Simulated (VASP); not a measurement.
A run of VASP 6.6.1:

File run.py:

```python
from ase.calculators.vasp import Vasp
from ase.dft.bandgap import bandgap
from ase.io import read

atoms = read('CsBr.cif')
calc = Vasp(
    directory='calc',
    xc='pbesol',
    pp='PBE',
    setups='minimal',
    prec='Accurate',
    encut=500,
    ediff=1e-06,
    ismear=0,
    sigma=0.01,
    lreal=False,
    lasph=True,
    nelm=80,
    algo='Normal',
    isif=2,
    lwave=False,
    lcharg=False,
    kpts=[6, 6, 6],
    gamma=True,
    nbands=15,
)
atoms.calc = calc

print('energy (eV):', atoms.get_potential_energy())
print('free energy (eV):', atoms.get_potential_energy(force_consistent=True))
print('forces (eV/A):')
print(atoms.get_forces())
print('stress (eV/A^3, Voigt):', atoms.get_stress())
print('Fermi level (eV):', calc.get_fermi_level())
gap, top, bottom = bandgap(calc)
print('band gap (eV):', gap, 'from (spin, k, band)', top, 'to', bottom)
```

File CsBr.cif:

```cif
data_CsBr
_cell_length_a 5.17748543
_cell_length_b 5.17748543
_cell_length_c 5.17748543
_cell_angle_alpha 60.00000000
_cell_angle_beta 60.00000000
_cell_angle_gamma 60.00000000
_space_group_name_H-M_alt 'P1'
_space_group_name_Hall 'P 1'
_space_group_IT_number 1
loop_
_space_group_symop_operation_xyz
'x,y,z'
loop_
_atom_site_label
_atom_site_type_symbol
_atom_site_symmetry_multiplicity
_atom_site_Wyckoff_symbol
_atom_site_fract_x
_atom_site_fract_y
_atom_site_fract_z
_atom_site_occupancy
Cs1 Cs 1 a -0.0035120000 0.0014610000 0.0041110000 1
Br1 Br 1 a 0.5005020000 0.4980900000 0.4989750000 1
```

Potentials or basis: VASP PAW PBE potentials, release 64 (Cs_sv, Br).

Run with:

```sh
$ python run.py
```

Hardware: 1 thread of AMD EPYC 9R45 96-Core Processor (Zen 5) (shared host).

Task: Estimate the wall time of this run.

Result: Run time: 85 s on 1 thread of AMD EPYC 9R45 96-Core Processor (Zen 5) (shared host), peak memory 0.31 GiB. Counts: scf iterations 13, k points 112.
